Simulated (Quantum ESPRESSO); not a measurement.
NbB2 under changes of volume

One of the cells (9.089 Å³/atom); the others are scaled copies at fixed shape and fractional positions:

```
CELL_PARAMETERS angstrom
3.08600 0.00000 0.00000
-1.54300 2.67255 0.00000
0.00000 0.00000 3.30600
ATOMIC_POSITIONS crystal
Nb 0.00000 0.00000 0.00000
B 0.66667 0.33333 0.50000
B 0.33333 0.66667 0.50000
```

- Program: Quantum ESPRESSO 7.5
- Functional: PBEsol
- Potentials or basis: PseudoDojo 0.4.1 SR PBEsol standard
- Cutoff: 1116 eV
- Density cutoff: 4463 eV
- k mesh: 10 × 10 × 8
- Occupations: fermi-dirac, width 0.05 eV
- Spin: no spin polarisation

```tsv
volume (Å³/atom)	energy over the lowest point (meV/atom)	pressure (GPa)
8.543	38.04	22.4
8.725	17.15	14.5
8.907	4.74	7.4
9.089	0.00	1.0
9.271	2.20	-4.8
9.452	10.69	-10.1
9.634	?	?
```

Q: What does the run at 9.634 Å³/atom give?

A: Energy over the lowest point 24.88 meV/atom; pressure -14.9 GPa.

Worked out: A Birch-Murnaghan fit of order 3 (a polynomial in V^(-2/3)) to the other rows has its minimum at 9.12 Å³/atom with B0 = V·E''(V) = 302 GPa and B' = 3.9 at fixed shape and positions, which overstates the stiffness. It gives 24.94 meV/atom at 9.634 Å³/atom, against the run's 24.88, and -dE/dV = -14.9 GPa, against -14.9.

Energies are extrapolated to zero smearing.

Timing: 7 timed runs behind this (PBEsol single point; inputs of 3 atoms) took 32 to 37 s of wall time each (median 36 s), on one thread of Arm Neoverse V1. Launch command: `OMP_NUM_THREADS=1 pw.x -in pw.in > pw.out`. The hosts were shared, so the times are rough.
